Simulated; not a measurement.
**Ga2AsP: how settings move the results**

An exercise on one series of results from a longer session: the logs are not shown, and one member is left open.

Computed with an electronic-structure code (DFT r2SCAN, scalar-relativistic, plane waves, PAW for the base; runs at other levels say so in their headings and inputs, unless a step's input says otherwise).

### Starting point

The structure is trigonal, space group R3m (No. 160). Conventional cell: a = 3.930 Å, b = 3.930 Å, c = 19.252 Å, α = 90.00°, β = 90.00°, γ = 120.00°. Ga (site symmetry 3m) has 3 P at 2.39 Å and 1 As at 2.45 Å as nearest neighbours. Around Ga (site symmetry 3m) lie 1 P at 2.36 Å and 3 As at 2.42 Å. P (site symmetry 3m) is surrounded by 4 Ga at 2.36 to 2.39 Å. As (site symmetry 3m) has 4 Ga at 2.42 to 2.45 Å as nearest neighbours.

As a file:

```cif
data_structure
_symmetry_space_group_name_H-M 'R3m:H'
_symmetry_Int_Tables_number 160
_cell_length_a 3.9302
_cell_length_b 3.9302
_cell_length_c 19.2518
_cell_angle_alpha 90.000
_cell_angle_beta 90.000
_cell_angle_gamma 120.000
_cell_volume 257.53
loop_
_atom_site_label
_atom_site_type_symbol
_atom_site_symmetry_multiplicity
_atom_site_Wyckoff_symbol
_atom_site_fract_x
_atom_site_fract_y
_atom_site_fract_z
_atom_site_occupancy
Ga1 Ga 3 a 0.00000 0.00000 0.00244 1
Ga2 Ga 3 a 0.33333 0.66667 0.16418 1
P1 P 3 a 0.33333 0.66667 0.04165 1
As1 As 3 a 0.66667 0.33333 0.20840 1
```

The structure comes from the Materials Project (structure only); it is used as listed.

Set-up of the first run:

input.yaml reads:

```yaml
crystal:
  lattice:
    - [1.965109438, 1.134556463, 6.4172648725]
    - [-1.965109438, 1.134556463, 6.4172648725]
    - [0.0, -2.2691129261, 6.4172648725]
  atoms:
    - { symbol: Ga, position: [0.9975557, 0.9975557, 0.9975557] }
    - { symbol: Ga, position: [0.50249104, 0.50249104, 0.50249104] }
    - { symbol: P, position: [0.62501978, 0.62501978, 0.62501978] }
    - { symbol: As, position: [0.12493347, 0.12493347, 0.12493347] }
basis:
  ecutwfc: 500
kpoints:
  mp_grid: { grid: [6, 6, 6] }
hamiltonian:
  xc: r2scan
scf:
  occupations: { method: gaussian, width: 0.1 }
output:
  forces: true
  stress: true
  eigenvalues: true
```

The run is started by

```bash
dft run input.yaml --threads 1 --pin off --max-ram 2560MiB --backend cpu --events-out ev --progress --plain --runs-dir out
```

Steps of the session up to this table: A first look at the start; The base run, for reference; Relaxation, functional: LDA; Relaxing with functional PBEsol; Relaxing with functional PBE; Relaxation, functional: r2SCAN.

One of the session's tables, all rows but one given; the rest of the session is left out.

It belongs to the step «The sweep of the functional of a full relaxation side by side». 

```
functional  a (Å)   c (Å)  volume (Å³/atom)  gap on the mesh (eV)
       LDA  3.886  19.049             20.76                  1.03
    PBEsol  3.922  19.226             21.34                  0.96
       PBE      ?       ?                 ?                     ?
    r2SCAN  3.929  19.264             21.46                  1.46
```

Q: Estimate the row for PBE from the others.

**Answer.** a (Å): 3.976; c (Å): 19.494; volume (Å³/atom): 22.24; gap on the mesh (eV): 0.73. In the column «a (Å)» it is the highest.

Wall time of the runs with 4 atoms in the input, where recorded: r2SCAN single point (2 runs), 28 s to 4.2 min each; PBEsol cell relaxation, 5.2 min; r2SCAN cell relaxation, 7.7 min; PBE cell relaxation, 7.9 min; LDA cell relaxation, 8.1 min. They ran on one thread of Intel Xeon at 2.5 GHz (Skylake/Cascade Lake). Each time covers all that its run computed. The hosts were shared with other jobs. The program was a development build.
